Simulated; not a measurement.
What GdMg3 must beat in the Gd–Mg system

Level of theory: DFT PBE, scalar-relativistic, plane waves, PAW. Settings: cutoff 420 eV, Γ-centred meshes spaced at most about 0.3 Å⁻¹, and about 0.25 Å⁻¹ or finer for metals (2π included), Gaussian smearing. Spin is collinear.

The zero of energy is the elements' standard structures at the same level; no fitted shifts are applied.

All energies are static (0 K, no zero-point motion). The k mesh leaves some 4 meV/atom of noise in the energy of each metallic cell. The 4f shell of Gd is treated without a Hubbard U, which places its levels poorly. The magnetic state reached may not be the lowest.

The table holds the lowest structure computed at each composition within 0.1 eV/atom of the hull, and the phase in question; other known phases may be missing.

| phase | form | source | x(Mg) | ΔE_f (eV/atom) |
| --- | --- | --- | --- | --- |
| Gd | element | - | 0.0000 | 0.000 |
| GdMg | caesium chloride type, Pm-3m | Materials Project, matches COD | 0.5000 | -0.102 |
| GdMg2 | cubic Laves (C15) type, Fd-3m | Materials Project, matches COD | 0.6667 | -0.094 |
| GdMg3 | BiF3 (D0_3) type, Fm-3m | COD | 0.7500 | ? |
| Mg | element | - | 1.0000 | -0.002 |

The lowest database cell of Mg (-0.002) lies slightly below the reference, hence the non-zero entry.

Q: Below what formation energy would GdMg3 be stable against the other rows?

A: The lowest mixture at x = 0.7500 joins GdMg2 (x = 0.6667) and Mg (x = 1.0000). The lever rule gives a share t = (0.7500 − 0.6667)/(1.0000 − 0.6667) = 0.250 of the atoms in Mg, so the tie line stands at -0.094 + 0.250 × (-0.002 − (-0.094)) = -0.071 eV/atom.

Q: What does the calculation give, and what follows?

A: The cell (BiF3 (D0_3) type, Fm-3m; a = 7.358 Å) has -0.089 eV/atom, 18 meV/atom below the line. So it is stable against the phases computed.
